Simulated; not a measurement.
## ZrZn2: pressure against volume

ZrZn2, Fd-3m, a = 7.343 Å. The structure is a COD entry; whether it is the stable form wasn't checked. The program: r2SCAN, PAW, 500 eV, Γ-centred 8×8×8 mesh on 6 atoms, Gaussian smearing 0.10 eV; no spin polarisation. Symmetry fixes shape and atoms, so the cell is only scaled; pressure is positive in compression.

| V (Å³/atom) | P (GPa) |
| --- | --- |
| 15.506 | ? |
| 16.001 | 3.64 |
| 16.496 | -0.04 |
| 16.991 | -3.18 |
| 17.486 | -5.86 |

Question: Take V0 = 16.496 Å³/atom, count pressures from its P0 = -0.04 GPa, fit the third-order Birch–Murnaghan form to the other rows, and predict the missing pressure.

Answer: With the Eulerian strain f = ½[(V0/V)^(2/3) − 1] and y = (P − P0)/[3f(1 + 2f)^(5/2)], the form is the line y = B0 + 1.5 B0 (B0′ − 4) f. Rows (f, y): 0.01026, 113.6; -0.00976, 112.7; -0.01905, 112.2. Means f = -0.006183, y = 112.83; Σ(Δf)² = 0.0004487, ΣΔfΔy = 0.02123; the slope is their ratio. y = 113.1 + 47.32 f GPa, so B0 = 113.1 GPa and B0′ = 4 + 2 × (47.32)/(3 × 113.1) = 4.28. At V = 15.506, f = 0.02106, y = 114.10 and P = 7.95 GPa. The run gave 7.95 GPa, the same to the digits shown. The form still works here, 33 % of the fitted range beyond its end.

Wall-clock times with 6 atoms in the input, where recorded: r2SCAN single point (4 runs), 18 to 19 s each; r2SCAN cell relaxation, 71 s. They ran on one thread (processor not recorded). Each time covers all that its run computed. The program was a development build.
